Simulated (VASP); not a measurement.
# InAs (P6_3mc) in VASP: settings compared, part 2 of 3

VASP 6.6.1. Earlier steps stand in the parts before.

## 4. Band structure, revTPSS

The input, INCAR:

```
PREC     = Accurate       # precision mode
ENCUT    = 520            # plane-wave cutoff, eV
EDIFF    = 1E-6           # SCF threshold, eV
ISMEAR   = -1             # smearing method
SIGMA    = 0.05           # smearing width, eV
LREAL    = False          # projectors in reciprocal space
LASPH    = True           # aspherical terms in the spheres
NELM     = 100            # most SCF steps
ALGO     = Normal         # electronic algorithm
ISIF     = 2              # what is computed and relaxed
LWAVE    = False          # write WAVECAR
LCHARG   = False          # write CHGCAR
METAGGA  = RTPSS          # meta-GGA
LMIXTAU  = True         
NBANDS   = 26             # bands
```

The input, KPOINTS:

```
regular mesh
0
Gamma
  7 7 4
```

The input, POSCAR:

```
InAs
1.0
    4.3113997005      0.0000000000      0.0000000000
   -2.1556998503      3.7337816665      0.0000000000
    0.0000000000      0.0000000000      7.0887855800
In As
2 2
Direct
    0.3333333333      0.6666666667      0.0005881400
    0.6666666667      0.3333333333      0.5005881400
    0.3333333333      0.6666666667      0.3749118600
    0.6666666667      0.3333333333      0.8749118600
```

The input, KPOINTS_OPT:

```
path GMKGALHA,LM,KH
20
line-mode
reciprocal
 0.0000000000  0.0000000000  0.0000000000  G
 0.5000000000  0.0000000000  0.0000000000  M

 0.5000000000  0.0000000000  0.0000000000  M
 0.3333333333  0.3333333333  0.0000000000  K

 0.3333333333  0.3333333333  0.0000000000  K
 0.0000000000  0.0000000000  0.0000000000  G

 0.0000000000  0.0000000000  0.0000000000  G
 0.0000000000  0.0000000000  0.5000000000  A

 0.0000000000  0.0000000000  0.5000000000  A
 0.5000000000  0.0000000000  0.5000000000  L

 0.5000000000  0.0000000000  0.5000000000  L
 0.3333333333  0.3333333333  0.5000000000  H

 0.3333333333  0.3333333333  0.5000000000  H
 0.0000000000  0.0000000000  0.5000000000  A

 0.5000000000  0.0000000000  0.5000000000  L
 0.5000000000  0.0000000000  0.0000000000  M

 0.3333333333  0.3333333333  0.0000000000  K
 0.3333333333  0.3333333333  0.5000000000  H
```

Command:

```console
> cat potpaw_PBE.64/In_d/POTCAR potpaw_PBE.64/As/POTCAR > POTCAR
> mpirun -np 1 vasp_std > vasp.out
```

Run time: 9.2 min. Hardware: 1 thread of Intel Xeon 6975P-C (Granite Rapids), shared host; peak memory 0.29 GiB.

Results (log left out):

| Item | Value |
| --- | --- |
| Free energy | 33.1991 eV |
| Pressure | 0.1 GPa |
| Largest force | 0.004 eV/Å |
| Band gap along the path | none (metal or under the smearing width) |

Forces in eV/Å, atoms in the order of the input:
```
In   0.000  0.000  0.004
In   0.000  0.000  0.004
As   0.000  0.000 -0.004
As   0.000  0.000 -0.004
```

Stress tensor (GPa, compression positive):
```
0.20 0.00 0.00
0.00 0.20 0.00
0.00 0.00 0.02
```

Levels at the corners of the path, in eV from the Fermi level:
| point | band 15 | band 16 | band 17 | band 18 | band 19 | band 20 | band 21 | band 22 |
| --- | --- | --- | --- | --- | --- | --- | --- | --- |
| Γ | -1.04 | -0.23 | -0.10 | -0.03 | -0.03 | 0.73 | 3.83 | 3.83 |
| M | -3.45 | -2.31 | -1.96 | -1.02 | 1.62 | 2.11 | 3.58 | 4.67 |
| M | -3.45 | -2.31 | -1.96 | -1.02 | 1.62 | 2.11 | 3.58 | 4.67 |
| K | -3.81 | -2.54 | -2.54 | -2.31 | 2.49 | 4.11 | 4.11 | 6.03 |
| K | -3.81 | -2.54 | -2.54 | -2.31 | 2.49 | 4.11 | 4.11 | 6.03 |
| Γ | -1.04 | -0.23 | -0.10 | -0.03 | -0.03 | 0.73 | 3.83 | 3.83 |
| Γ | -1.04 | -0.23 | -0.10 | -0.03 | -0.03 | 0.73 | 3.83 | 3.83 |
| A | -0.59 | -0.59 | -0.59 | -0.59 | 1.29 | 1.29 | 4.46 | 4.46 |
| A | -0.59 | -0.59 | -0.59 | -0.59 | 1.29 | 1.29 | 4.46 | 4.46 |
| L | -1.85 | -1.85 | -1.76 | -1.76 | 1.41 | 1.41 | 3.13 | 3.13 |
| L | -1.85 | -1.85 | -1.76 | -1.76 | 1.41 | 1.41 | 3.13 | 3.13 |
| H | -3.19 | -3.19 | -1.47 | -1.47 | 2.14 | 2.14 | 4.55 | 4.55 |
| H | -3.19 | -3.19 | -1.47 | -1.47 | 2.14 | 2.14 | 4.55 | 4.55 |
| A | -0.59 | -0.59 | -0.59 | -0.59 | 1.29 | 1.29 | 4.46 | 4.46 |
| L | -1.85 | -1.85 | -1.76 | -1.76 | 1.41 | 1.41 | 3.13 | 3.13 |
| M | -3.45 | -2.31 | -1.96 | -1.02 | 1.62 | 2.11 | 3.58 | 4.67 |
| K | -3.81 | -2.54 | -2.54 | -2.31 | 2.49 | 4.11 | 4.11 | 6.03 |
| H | -3.19 | -3.19 | -1.47 | -1.47 | 2.14 | 2.14 | 4.55 | 4.55 |

Caveat: the PAW data sets were made with another functional, which shifts forces and pressure a little; spin-orbit coupling is left out, which moves the levels of the heavy elements; this crystal is a semiconductor, whose small gap the functional closes, so the metal is an error of the method.

## 5. Band structure, MS2

The input, INCAR:

```
PREC = Accurate ; ENCUT = 520
EDIFF = 1E-6 ; ISMEAR = -1
SIGMA = 0.05 ; LREAL = False
LASPH = True ; NELM = 80
ALGO = Normal ; ISIF = 2
LWAVE = False ; LCHARG = False
METAGGA = MS2 ; LMIXTAU = True
```

The input, KPOINTS:

```
Automatic mesh
0
Gamma
  7 7 4
```

POSCAR is that of step 4.

KPOINTS_OPT: that of step 4 with these lines changed.

```diff
@@ -1,3 +1,3 @@
 path GMKGALHA,LM,KH
-20
+15
 line-mode
```

Potentials or basis: VASP PAW PBE potentials, release 64 (In_d, As).

Command:

```console
> cat potpaw_PBE.64/In_d/POTCAR potpaw_PBE.64/As/POTCAR > POTCAR
> mpirun -np 1 vasp_std > vasp.out
```

OUTCAR:

```text
PREC = Accurate
   ENCUT = 520
   EDIFF = 1E-6
   ISMEAR = -1
   LREAL = False
   LASPH = True
   NELM = 80
   ISIF = 2
   METAGGA = MS2

 ion  position               nearest neighbor table
   1  0.333  0.667  0.001-   4 2.64   4 2.64   4 2.64   3 2.65
   2  0.667  0.333  0.501-   3 2.64   3 2.64   3 2.64   4 2.65
   3  0.333  0.667  0.375-   2 2.64   2 2.64   2 2.64   1 2.65
   4  0.667  0.333  0.875-   1 2.64   1 2.64   1 2.64   2 2.65

  LATTYP: Found a hexagonal cell.
 ALAT       =     4.3113997005
 C/A-ratio  =     1.6441958697

  Lattice vectors:

 A1 = (   4.3113997005,   0.0000000000,   0.0000000000)
 A2 = (  -2.1556998503,   3.7337816665,   0.0000000000)
 A3 = (   0.0000000000,   0.0000000000,   7.0887855800)

Analysis of symmetry for initial positions (statically):
=====================================================================
 Subroutine PRICEL returns:
 Original cell was already a primitive cell.

 Routine SETGRP: Setting up the symmetry group for a
 hexagonal supercell.

 Subroutine GETGRP returns: Found 12 space group operations
[... 168 lines left out ...]
  energy without entropy =      -10.95256808  energy(sigma->0) =      -10.95318556

 E-fermi :   4.1008     XC(G=0):  -9.3616

 val. band max:        4.0625634971   @ k =   0.0000   0.0000   0.0000
 cond. band min:       4.9611205916   @ k =   0.0000   0.0000   0.0000
 fundamental gap:      0.8985570945
 Fermi energy:         4.1007518147

 k-point     1 :       0.0000    0.0000    0.0000
  band No.  band energies     occupation
      1     -10.5782      2.00000
      2     -10.4640      2.00000
      3     -10.4600      2.00000
      4     -10.4598      2.00000
      5     -10.4409      2.00000
      6     -10.4405      2.00000
[... 589 lines left out ...]
     21       8.7151      0.00000
     22       8.7151      0.00000

------------------------ aborting loop because EDIFF is reached ----------------------------------------

  FORCE on cell =-STRESS in cart. coord.  units (eV):
  Direction    XX          YY          ZZ          XY          YZ          ZX
  --------------------------------------------------------------------------------------
  -------------------------------------------------------------------------------------
  Total       -0.2307689     -0.2307689     -0.3422964      0.0000000      0.0000000      0.0000000
  in kB       -3.2400283     -3.2400283     -4.8058909      0.0000000      0.0000000      0.0000000
  external PRESSURE =      -3.7619825 kB  Pullay stress =       0.0000000 kB

 VOLUME and BASIS-vectors are now :
 -----------------------------------------------------------------------------
  energy-cutoff  :      520.00
  volume of cell :      114.11
      direct lattice vectors                 reciprocal lattice vectors
     4.311399700  0.000000000  0.000000000     0.231943236  0.133912490  0.000000000
    -2.155699850  3.733781667  0.000000000     0.000000000  0.267824980  0.000000000
     0.000000000  0.000000000  7.088785580     0.000000000  0.000000000  0.141067887

 POSITION                                       TOTAL-FORCE (eV/Angst)
 -----------------------------------------------------------------------------------
     -0.00000      2.48919      0.00417         0.000000      0.000000      0.003196
      2.15570      1.24459      3.54856        -0.000000      0.000000      0.003196
     -0.00000      2.48919      2.65767         0.000000      0.000000     -0.003196
      2.15570      1.24459      6.20206         0.000000      0.000000     -0.003196
 -----------------------------------------------------------------------------------
    total drift:                               -0.000000     -0.000000     -0.001872

  FREE ENERGIE OF THE ION-ELECTRON SYSTEM (eV)
  ---------------------------------------------------
  free  energy   TOTEN  =       -10.9538030393 eV

  energy  without entropy=      -10.9525680840  energy(sigma->0) =      -10.95318556
```

Wall time 6.5 min (1 thread of Intel Xeon 6975P-C (Granite Rapids), shared host); peak memory 0.28 GiB.

Results:

- Free energy: -10.9538 eV
- Pressure: -0.4 GPa
- Largest force: 0.003 eV/Å
- Band gap along the path: none (metal or under the smearing width)

Forces in eV/Å, atoms in the order of the input:
```
In   0.000  0.000  0.003
In   0.000  0.000  0.003
As   0.000  0.000 -0.003
As   0.000  0.000 -0.003
```

Stress tensor (GPa, compression positive):
```
-0.32  0.00  0.00
 0.00 -0.32  0.00
 0.00  0.00 -0.48
```

Levels at the corners of the path, in eV from the Fermi level:
| point | band 15 | band 16 | band 17 | band 18 | band 19 | band 20 | band 21 | band 22 |
| --- | --- | --- | --- | --- | --- | --- | --- | --- |
| Γ | -1.06 | -0.19 | -0.05 | -0.05 | -0.04 | 0.86 | 3.85 | 3.85 |
| M | -3.43 | -2.31 | -1.95 | -1.04 | 1.71 | 2.22 | 3.63 | 4.73 |
| M | -3.43 | -2.31 | -1.95 | -1.04 | 1.71 | 2.22 | 3.63 | 4.73 |
| K | -3.78 | -2.53 | -2.53 | -2.31 | 2.55 | 4.28 | 4.28 | 6.09 |
| K | -3.78 | -2.53 | -2.53 | -2.31 | 2.55 | 4.28 | 4.28 | 6.08 |
| Γ | -1.06 | -0.19 | -0.05 | -0.05 | -0.04 | 0.86 | 3.85 | 3.85 |
| Γ | -1.06 | -0.19 | -0.05 | -0.05 | -0.04 | 0.86 | 3.85 | 3.85 |
| A | -0.61 | -0.61 | -0.61 | -0.61 | 1.40 | 1.40 | 4.50 | 4.50 |
| A | -0.61 | -0.61 | -0.61 | -0.61 | 1.40 | 1.40 | 4.50 | 4.50 |
| L | -1.85 | -1.85 | -1.77 | -1.77 | 1.50 | 1.50 | 3.22 | 3.22 |
| L | -1.85 | -1.85 | -1.77 | -1.77 | 1.50 | 1.50 | 3.22 | 3.22 |
| H | -3.17 | -3.17 | -1.49 | -1.49 | 2.26 | 2.26 | 4.58 | 4.58 |
| H | -3.17 | -3.17 | -1.49 | -1.49 | 2.26 | 2.26 | 4.58 | 4.58 |
| A | -0.61 | -0.61 | -0.61 | -0.61 | 1.40 | 1.40 | 4.50 | 4.50 |
| L | -1.85 | -1.85 | -1.77 | -1.77 | 1.50 | 1.50 | 3.22 | 3.22 |
| M | -3.43 | -2.31 | -1.95 | -1.04 | 1.71 | 2.22 | 3.63 | 4.73 |
| K | -3.78 | -2.53 | -2.53 | -2.31 | 2.55 | 4.28 | 4.28 | 6.07 |
| H | -3.17 | -3.17 | -1.49 | -1.49 | 2.26 | 2.26 | 4.58 | 4.58 |

Caveat: the PAW data sets were made with another functional, which shifts forces and pressure a little; spin-orbit coupling is left out, which moves the levels of the heavy elements; this crystal is a semiconductor, whose small gap the functional closes, so the metal is an error of the method.

(Part 2 of 3 ends here.)
